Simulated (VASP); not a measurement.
Here is a VASP 6.6.1 calculation.

INCAR

```
SYSTEM = Ti2O
ALGO = Fast
EDIFF = 1E-6
ENCUT = 520
GGA = RP
ISIF = 2
ISMEAR = -1
LASPH = .True.
LCHARG = .False.
LMAXMIX = 4
LREAL = .False.
LWAVE = .False.
NELM = 80
PREC = Accurate
SIGMA = 0.05
```

The input KPOINTS:

```
k-points
0
Gamma
  10 10 6
  0 0 0
```

POSCAR

```
Ti2O
1.0
    2.9194000000      0.0000000000      0.0000000000
   -1.4597000000      2.5282745638      0.0000000000
    0.0000000000      0.0000000000      4.7130000000
Ti O
2 1
Direct
    0.3333333333      0.6666666667      0.7212600000
    0.6666666667      0.3333333333      0.2787400000
    0.0000000000      0.0000000000      0.0000000000
```

The input KPOINTS_OPT:

```
path GMKGALHA,LM,KH
20
line-mode
reciprocal
 0.0000000000  0.0000000000  0.0000000000  G
 0.5000000000  0.0000000000  0.0000000000  M

 0.5000000000  0.0000000000  0.0000000000  M
 0.3333333333  0.3333333333  0.0000000000  K

 0.3333333333  0.3333333333  0.0000000000  K
 0.0000000000  0.0000000000  0.0000000000  G

 0.0000000000  0.0000000000  0.0000000000  G
 0.0000000000  0.0000000000  0.5000000000  A

 0.0000000000  0.0000000000  0.5000000000  A
 0.5000000000  0.0000000000  0.5000000000  L

 0.5000000000  0.0000000000  0.5000000000  L
 0.3333333333  0.3333333333  0.5000000000  H

 0.3333333333  0.3333333333  0.5000000000  H
 0.0000000000  0.0000000000  0.5000000000  A

 0.5000000000  0.0000000000  0.5000000000  L
 0.5000000000  0.0000000000  0.0000000000  M

 0.3333333333  0.3333333333  0.0000000000  K
 0.3333333333  0.3333333333  0.5000000000  H
```

Potentials or basis: VASP PAW PBE potentials, release 64 (Ti_sv, O).

Run with:

```bash
$ cat potpaw_PBE.64/Ti_sv/POTCAR potpaw_PBE.64/O/POTCAR > POTCAR
$ mpirun -np 1 vasp_std > vasp.out
```

Task: Estimate the largest force.

Result: 0.935 eV/Å.

Task: Estimate the band gap along the path.

Result: None (metal or under the smearing width).

Task: Predict the pressure.

Result: 16.9 GPa.

Stress tensor (GPa, compression positive):
```
14.64  0.00  0.00
 0.00 14.64  0.00
 0.00  0.00 21.30
```

Caveat: the PAW data sets were made with another functional, which shifts forces and pressure a little; semilocal functionals often make such compounds metallic where correlation or magnetic order opens a gap, which also shifts bond lengths.

Timing: the RPBE band structure behind this (3 atoms in its input) took 95 s on one MPI rank of Intel Xeon 6975P-C (Granite Rapids). The host was shared with other jobs, which can slow a run.
